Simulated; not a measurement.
# HfPRu (P-62m): a series of runs

The runs below take HfPRu through projected density of states, with PBEsol, PBEsol+U.

Program: an electronic-structure code. These are calculated values, not measurements. Logs are shortened: lines on timing, memory, paths and dates and some standing lists are left out, and cuts for length are marked.

### Step 1. The crystal as given

The structure is hexagonal, space group P-62m (No. 189). The conventional cell has a = 6.398 Å, b = 6.398 Å, c = 3.767 Å, α = 90.00°, β = 90.00°, γ = 120.00°. Hf (site symmetry m2m) has 5 P at 2.66 to 2.69 Å and 6 Ru at 2.86 to 2.99 Å as nearest neighbours. Ru (site symmetry m2m) is surrounded by 4 P at 2.46 Å and 2 Ru at 2.73 Å. P (site symmetry -62m) is surrounded by 6 Ru at 2.46 Å and 3 Hf at 2.66 Å. P (site symmetry -6) is surrounded by 3 Ru at 2.46 Å and 6 Hf at 2.69 Å.

The cell comes from a database or a generator and needn't be the stable form of this composition.

### Step 2. Projected density of states, PBEsol

The input, input.yaml:

```yaml
crystal:
  lattice:
    - [6.3982067545, 0.0, 0.0]
    - [-3.1991033773, 5.5410095881, 0.0]
    - [0.0, 0.0, 3.76748512]
  atoms:
    - { symbol: Hf, position: [0.58351356, 0.0, 0.5] }
    - { symbol: Hf, position: [0.41648644, 0.41648644, 0.5] }
    - { symbol: Hf, position: [0.0, 0.58351356, 0.5] }
    - { symbol: Ru, position: [0.0, 0.2464013, 0.0] }
    - { symbol: Ru, position: [0.7535987, 0.7535987, 0.0] }
    - { symbol: Ru, position: [0.2464013, 0.0, 0.0] }
    - { symbol: P, position: [0.0, 0.0, 0.5] }
    - { symbol: P, position: [0.3333333333, 0.6666666667, 0.0] }
    - { symbol: P, position: [0.6666666667, 0.3333333333, 0.0] }
hamiltonian:
  xc: pbesol
  pseudopotentials: { kind: paw }
kpoints:
  mp_grid: { grid: [5, 5, 7] }
scf:
  occupations: { method: fermi_dirac, width: 0.05 }
  n_extra_bands: 22
output:
  forces: true
  stress: true
  eigenvalues: true
  dos: { projected: true, de: 0.05, nscf_kmesh: { grid: [8, 8, 11] } }
  write_density: true
  write_potential: true
  elf: true
  volumetric_format: npy
```

Potentials or basis: built-in PAW.

Command:

```bash
> dft run input.yaml --threads 4 --pin off --max-ram 11264MiB --backend cpu --events-out ev --progress --plain --runs-dir out
```

Output:

```text
Warning: RAYON_NUM_THREADS=4 ignored (pool sized by the plan → 4); use --threads N
scf.n_extra_bands = 22 over 71 filled bands (N_el = 141.0): the run solves 93 bands
Engine: dft, aarch64-unknown-linux-gnu
Pseudopotentials: kind: paw
Pseudopotential: Hf, paw, valence charge 26, recommended cutoff 420 eV (normal), Hf.paw
Pseudopotential: Ru, paw, valence charge 16, recommended cutoff 420 eV (normal), Ru.paw
Pseudopotential: P, paw, valence charge 5, recommended cutoff 420 eV (normal), P.paw
Functional definition: PBEsol
  exchange = pbesol_x
  correlation = pbesol_c
Crystal: 9 atoms, lattice volume = 133.567 Å³
Basis set: ecut = 420 eV, 2641 PW (Γ), exchange–correlation on 90×90×54 points (8 copies of the dense FFT grid, shifted against one another)
Bands: 93, of which v1, the nominal top of the filled ones, is band 71 counted from 1 (70 counted from 0)
Symmetry: 12 space group operations
Space group: P-62m (ITA 189), of the structure as read, at distance tolerance 5.1e-5 Å
k-points: 20 of 175 (time reversal used)
Non-local potential: Hf, projectors of the file, l = 0: 3, l = 1: 2, l = 2: 2, l = 3: 3
[... 39 lines left out ...]
  E_vpaw       = 3570.793237  (= ΣTr[D̂ρ^β])
  E_aug_tail   = -0.000557  (compensation charges beyond the density's cutoff)
  E_ewald      = -21876.665250
  E_core_change = 4.651451  (= ΣΔE_core)
  E_smearing   = -0.052042  (= −TS)
  E_closure    = -0.000000  (closes the sum)
  Σ components = -66473.975663   (vs F -66473.975663, Δ=0.00e0)
--- Forces (eV/Å), atoms counted from 1 ---
  atom   1  Hf     0.02829037     0.00000000     0.00000000
  atom   2  Hf    -0.01414518    -0.02450018     0.00000000
  atom   3  Hf    -0.01414518     0.02450018     0.00000000
  atom   4  Ru     0.06241980    -0.10811427     0.00000000
  atom   5  Ru     0.06241980     0.10811427     0.00000000
  atom   6  Ru    -0.12483960    -0.00000000     0.00000000
  atom   7  P      0.00000000     0.00000000     0.00000000
  atom   8  P     -0.00000000     0.00000000     0.00000000
  atom   9  P     -0.00000000    -0.00000000     0.00000000
  max |Σ_I F_I| component: 1.34e-16 eV/Å
--- Stress (GPa, compression-positive) ---
       -3.144974       0.000000       0.000000
        0.000000      -3.144974       0.000000
        0.000000       0.000000      -2.989686
  P = ⅓ Tr σ = -3.0932 GPa (-30.932 kbar)
--- Band table (eV; the first three rows and the last of 20) ---
  k-point 0: bands = ["-51.4671", "-51.4292", "-51.4292", "-40.9352", "-40.9191", "-40.9191", "-21.8882", "-21.6594", "-21.6594", "-21.4919", "-21.4919", "-21.4444", "-21.3966", "-21.3490", "-21.3490", "-9.8847", "-9.7192", "-9.7192", "-9.6837", "-9.6416", "-9.6416", "-9.5629", "-9.5083", "-9.5083", "7.7890", "8.9681", "9.0713", "9.0713", "9.0714", "9.0915", "9.0915", "9.0951", "9.0951", "9.0955", "9.1082", "9.1082", "9.1101", "9.1102", "9.1102", "9.1102", "9.1117", "9.1117", "9.1154", "9.1154", "9.1171", "9.1207", "9.2909", "10.0525", "14.4653", "14.4653", "14.9875", "15.3002", "15.3002", "16.0277", "16.3768", "16.7319", "16.7319", "17.4985", "17.4985", "18.1016", "18.2264", "18.2264", "18.6763", "18.8224", "18.8224", "18.9573", "18.9573", "20.6681", "21.0997", "21.0997", "21.1684", "21.5337", "21.9901", "22.1205", "22.1205", "22.7736", "22.7736", "23.6821", "24.2483", "24.2483", "24.5620", "24.7767", "24.7959", "24.8822", "24.8822", "26.6745", "26.7070", "26.7070", "27.6666", "28.2602", "28.2602", "29.6465", "30.1083"]
  k-point 1: bands = ["-51.4670", "-51.4291", "-51.4291", "-40.9349", "-40.9187", "-40.9187", "-21.8876", "-21.6597", "-21.6597", "-21.4915", "-21.4915", "-21.4440", "-21.3995", "-21.3525", "-21.3525", "-9.8817", "-9.7160", "-9.7160", "-9.7055", "-9.6568", "-9.6568", "-9.5628", "-9.5072", "-9.5072", "7.9956", "8.9737", "9.0562", "9.0742", "9.0742", "9.0900", "9.0900", "9.0917", "9.0964", "9.0964", "9.1074", "9.1075", "9.1075", "9.1084", "9.1084", "9.1124", "9.1124", "9.1149", "9.1163", "9.1163", "9.1169", "9.1259", "9.3703", "9.9564", "14.6829", "14.6829", "14.9171", "15.4283", "15.4283", "16.0389", "16.1171", "16.5872", "16.5872", "17.4717", "17.4717", "17.8160", "17.8160", "17.8585", "18.5407", "18.7892", "18.7892", "19.5660", "19.5660", "20.7841", "21.0356", "21.1967", "21.1967", "21.6312", "21.9511", "21.9511", "22.3741", "22.8628", "22.8628", "23.1180", "23.7825", "23.7825", "24.2238", "24.9722", "25.1941", "25.1941", "26.1258", "26.6100", "26.9990", "26.9990", "28.1503", "28.1503", "28.7994", "29.3051", "29.3051"]
  k-point 2: bands = ["-51.4667", "-51.4289", "-51.4289", "-40.9342", "-40.9179", "-40.9179", "-21.8864", "-21.6604", "-21.6604", "-21.4905", "-21.4905", "-21.4431", "-21.4063", "-21.3603", "-21.3603", "-9.8749", "-9.7541", "-9.7089", "-9.7089", "-9.6906", "-9.6906", "-9.5627", "-9.5048", "-9.5048", "8.5121", "8.9916", "9.0353", "9.0809", "9.0809", "9.0868", "9.0868", "9.0883", "9.0982", "9.0992", "9.0992", "9.1037", "9.1037", "9.1078", "9.1078", "9.1134", "9.1134", "9.1166", "9.1180", "9.1180", "9.1181", "9.1614", "9.5365", "9.7490", "14.6955", "15.0921", "15.1998", "15.1998", "15.6222", "15.6222", "16.2165", "16.2165", "16.3100", "17.5891", "17.5891", "17.6921", "17.7146", "17.7146", "18.6212", "18.8763", "18.8763", "19.8166", "19.8166", "20.2812", "20.9007", "21.0761", "21.0761", "21.6778", "22.0958", "22.0958", "22.3642", "22.8564", "22.8564", "23.2448", "23.3040", "23.3040", "25.2626", "25.6803", "25.9593", "25.9593", "26.2215", "26.2215", "26.4461", "27.6101", "28.0425", "28.0425", "29.5188", "29.9203", "29.9203"]
  k-point 19: bands = ["-51.4664", "-51.4288", "-51.4288", "-40.9271", "-40.9237", "-40.9172", "-21.8840", "-21.6600", "-21.6578", "-21.4948", "-21.4928", "-21.4398", "-21.4151", "-21.3653", "-21.3645", "-9.7843", "-9.7588", "-9.7455", "-9.7259", "-9.7235", "-9.6441", "-9.5848", "-9.5787", "-9.5307", "8.9691", "8.9794", "8.9873", "9.0784", "9.0804", "9.0871", "9.0873", "9.0891", "9.0915", "9.0952", "9.0960", "9.0991", "9.1058", "9.1093", "9.1098", "9.1105", "9.1129", "9.1154", "9.1171", "9.1316", "9.1320", "9.4231", "9.6207", "9.6613", "13.8867", "14.3401", "14.6382", "15.7461", "15.7914", "16.0690", "16.2095", "16.4161", "16.4690", "17.8318", "18.1658", "18.1713", "18.2927", "18.3135", "18.5789", "18.6382", "19.0052", "19.1039", "19.4332", "19.6139", "19.6588", "20.3099", "20.3245", "21.7080", "22.4077", "23.1983", "23.3438", "23.4804", "23.6975", "23.7902", "24.4904", "24.5004", "24.7809", "25.4333", "25.4352", "25.7048", "26.1113", "26.4886", "26.9472", "27.2849", "27.6210", "27.8239", "28.0702", "28.4501", "29.1183"]
```

dos.tsv:

```text
# E-E_F[eV]	g_bin_mean(E)[states/eV]	N(E)
# format = dft-dos/2
# fermi_ev = 21.153744
# fermi_mp_grid = 8 8 11
# fermi_mp_shift = 0 0 0
# nscf_kmesh_grid = 8 8 11
# nscf_kmesh_shift = 0 0 0
# tetrahedron_fermi_ev = 21.121324
# g_bin_mean(E): the states in a bin one row spacing wide, centred on E, divided by that spacing. States that the method places at a single energy (under output.dos.method: tetrahedron, those of a tetrahedron whose four corners have one energy) are counted whole in the row whose bin holds that energy (on the edge of two bins, in the lower row). The sum of g_bin_mean over a run of rows, times the row spacing, is the number of states from half a spacing under the first of them to half a spacing over the last (a plain sum, not the trapezoid rule).
-73.120876	0.000000e0	0.000000e0
-73.070876	0.000000e0	0.000000e0
-73.020876	0.000000e0	0.000000e0
-72.970876	0.000000e0	0.000000e0
-72.920876	0.000000e0	0.000000e0
-72.870876	0.000000e0	0.000000e0
[... 1645 lines left out ...]
9.429124	0.000000e0	1.860000e2
9.479124	0.000000e0	1.860000e2
```

rho_z.tsv:

```text
# z_ang	rho[e/angstrom^3]
# format = dft-planar-average/11
# lattice	6.398206755	0.000000000	0.000000000
# lattice	-3.199103377	5.541009588	0.000000000
# lattice	0.000000000	0.000000000	3.767485120
# sites	9
# site	72	3.733440401	0.000000000	1.883742560
# site	72	1.332383177	2.307755357	1.883742560
# site	72	-1.866720200	3.233254231	1.883742560
# site	44	-0.788263231	1.365311966	0.000000000
# site	44	2.410840146	4.175697622	0.000000000
# site	44	1.576526462	0.000000000	0.000000000
# site	15	0.000000000	0.000000000	1.883742560
# site	15	-0.000000000	3.694006392	0.000000000
# site	15	3.199103377	1.847003196	0.000000000
0.000000	1.355010e0
0.139536	1.307427e0
0.279073	1.167365e0
0.418609	9.559466e-1
0.558146	7.255772e-1
0.697682	5.361755e-1
[... 19 lines left out ...]
3.488412	1.167365e0
3.627949	1.307427e0
```

It took 32 s on 4 threads of Arm Neoverse V2, shared host; peak memory 0.97 GiB.

What came out:

- Free energy: -66473.9757 eV
- Pressure: -3.1 GPa
- Largest force: 0.125 eV/Å
- Band gap on the k mesh: none (metal or under the smearing width)
- Density of states at the Fermi level: 5.91 states/eV per cell

Forces in eV/Å, atoms in the order of the input:
```
Hf   0.028  0.000  0.000
Hf  -0.014 -0.025  0.000
Hf  -0.014  0.025  0.000
Ru   0.062 -0.108  0.000
Ru   0.062  0.108  0.000
Ru  -0.125  0.000  0.000
P    0.000  0.000  0.000
P    0.000  0.000  0.000
P    0.000  0.000  0.000
```

Stress tensor (GPa, compression positive):
```
-3.14  0.00  0.00
 0.00 -3.14  0.00
 0.00  0.00 -2.99
```

Levels at points of the mesh, in eV from the Fermi level:
```csv
k point,band 68,band 69,band 70,band 71,band 72,band 73,band 74,band 75
"(0.00, 0.00, 0.00)",-0.49,-0.06,-0.06,0.01,0.38,0.83,0.96,0.96
```

States per cell in windows of 1 eV (zero at the Fermi level; states under -8 eV left out):
```tsv
from (eV)	total	Ru 4d	Hf 5d	P 3p	Hf 6s	Ru 5s	P 3s
-8.0	1.35	0.27	0.20	0.57	0.11	0.14	0.01
-7.0	4.46	1.03	0.60	1.91	0.47	0.24	0.07
-6.0	6.18	2.13	0.82	2.73	0.14	0.19	0.03
-5.0	6.10	1.97	0.95	2.88	0.06	0.08	0.02
-4.0	6.43	3.98	1.37	0.57	0.14	0.13	0.05
-3.0	8.06	4.81	1.91	0.75	0.12	0.10	0.09
-2.0	7.79	5.19	1.54	0.58	0.05	0.08	0.07
-1.0	4.53	2.36	1.38	0.43	0.04	0.06	0.06
0.0	4.29	1.98	1.64	0.32	0.03	0.04	0.07
1.0	6.00	1.74	3.28	0.38	0.12	0.06	0.15
2.0	5.99	1.27	3.14	0.62	0.22	0.11	0.27
3.0	5.45	0.68	2.91	0.60	0.33	0.18	0.43
4.0	7.74	0.74	3.94	1.16	0.50	0.27	0.60
5.0	4.94	0.42	1.86	1.08	0.52	0.26	0.18
6.0	4.55	0.23	1.16	0.87	0.70	0.47	0.14
7.0	4.06	0.13	0.59	0.62	0.53	0.51	0.05
```

Caveat: the PAW data sets come from PBE, with cores solved anew for the run's functional, which leaves a small shift of forces and pressure; the density of states is complete only up to the lowest level of the last band computed. The run has no spin-orbit coupling, so splittings on Hf are missing.

### Step 3. Projected density of states, PBEsol+U

input.yaml, as its differences from that of step 2:

```diff
@@ -18,2 +18,6 @@
   pseudopotentials: { kind: paw }
+  hubbard:
+    sites:
+      - { species: Hf, l: d, u_eff: 1.0 }
+      - { species: Ru, l: d, u_eff: 1.0 }
 kpoints:
@@ -28,5 +32 @@
   dos: { projected: true, de: 0.05, nscf_kmesh: { grid: [8, 8, 11] } }
-  write_density: true
-  write_potential: true
-  elf: true
-  volumetric_format: npy
```

Potentials or basis: built-in PAW.

Command:

```bash
> dft run input.yaml --threads 4 --pin off --max-ram 11264MiB --backend cpu --events-out ev --progress --plain --runs-dir out
```

Run time: 37 s. Hardware: 4 threads of Arm Neoverse V2, shared host; peak memory 1.2 GiB.

Results (log left out):

- Free energy: -66467.9504 eV
- Pressure: -2.2 GPa
- Largest force: 0.030 eV/Å
- Band gap on the k mesh: none (metal or under the smearing width)
- Density of states at the Fermi level: 6.01 states/eV per cell

Forces on the atoms (eV/Å):
```
Hf  -0.004  0.000  0.000
Hf   0.002  0.004  0.000
Hf   0.002 -0.004  0.000
Ru   0.015 -0.026  0.000
Ru   0.015  0.026  0.000
Ru  -0.030  0.000  0.000
P    0.000  0.000  0.000
P    0.000  0.000  0.000
P    0.000  0.000  0.000
```

Stress tensor (GPa, compression positive):
```
-2.45  0.00  0.00
 0.00 -2.45  0.00
 0.00  0.00 -1.81
```

Levels at points of the mesh, in eV from the Fermi level:
```tsv
k point	band 69	band 70	band 71	band 72	band 73	band 74
(0.00, 0.00, 0.00)	-0.08	-0.04	-0.04	0.42	0.83	1.01
```

States per cell in windows of 1 eV (zero at the Fermi level; states under -8 eV left out):
```csv
from (eV),total,Ru 4d,Hf 5d,P 3p,Hf 6s,Ru 5s,P 3s
-8.0,1.37,0.29,0.19,0.58,0.13,0.13,0.01
-7.0,4.49,1.08,0.58,1.91,0.48,0.23,0.08
-6.0,6.24,2.20,0.80,2.73,0.14,0.20,0.03
-5.0,6.11,2.08,0.92,2.80,0.07,0.09,0.02
-4.0,6.61,4.10,1.40,0.59,0.14,0.14,0.05
-3.0,8.31,5.13,1.83,0.75,0.12,0.10,0.09
-2.0,7.40,4.82,1.48,0.62,0.05,0.08,0.08
-1.0,4.20,2.12,1.32,0.43,0.04,0.06,0.05
0.0,4.33,1.98,1.66,0.35,0.03,0.04,0.07
1.0,5.96,1.69,3.28,0.38,0.12,0.06,0.15
2.0,6.08,1.25,3.25,0.61,0.23,0.11,0.27
3.0,5.45,0.66,2.94,0.59,0.34,0.18,0.43
4.0,7.70,0.73,3.95,1.14,0.51,0.27,0.59
5.0,5.04,0.42,1.93,1.08,0.52,0.26,0.19
6.0,4.55,0.23,1.18,0.87,0.68,0.46,0.14
7.0,4.07,0.13,0.60,0.63,0.53,0.50,0.05
```

Eigenvalues of the final occupation matrices:
```tsv
site	spin	trace	eigenvalues
site 1	1	1.60	0.24 0.29 0.31 0.36 0.39
site 2	1	1.60	0.24 0.29 0.31 0.36 0.39
site 3	1	1.60	0.24 0.29 0.31 0.36 0.39
site 4	1	3.74	0.63 0.75 0.77 0.79 0.80
site 5	1	3.74	0.63 0.75 0.77 0.79 0.80
site 6	1	3.74	0.63 0.75 0.77 0.79 0.80
```

Caveat: U without spin polarisation on a metal has little footing; the PAW data sets come from PBE, with cores solved anew for the run's functional, which leaves a small shift of forces and pressure; the U is typed as a test and isn't derived for this compound; the density of states is complete only up to the lowest level of the last band computed. The run has no spin-orbit coupling, so splittings on Hf are missing.

[end of part 1 of 2]
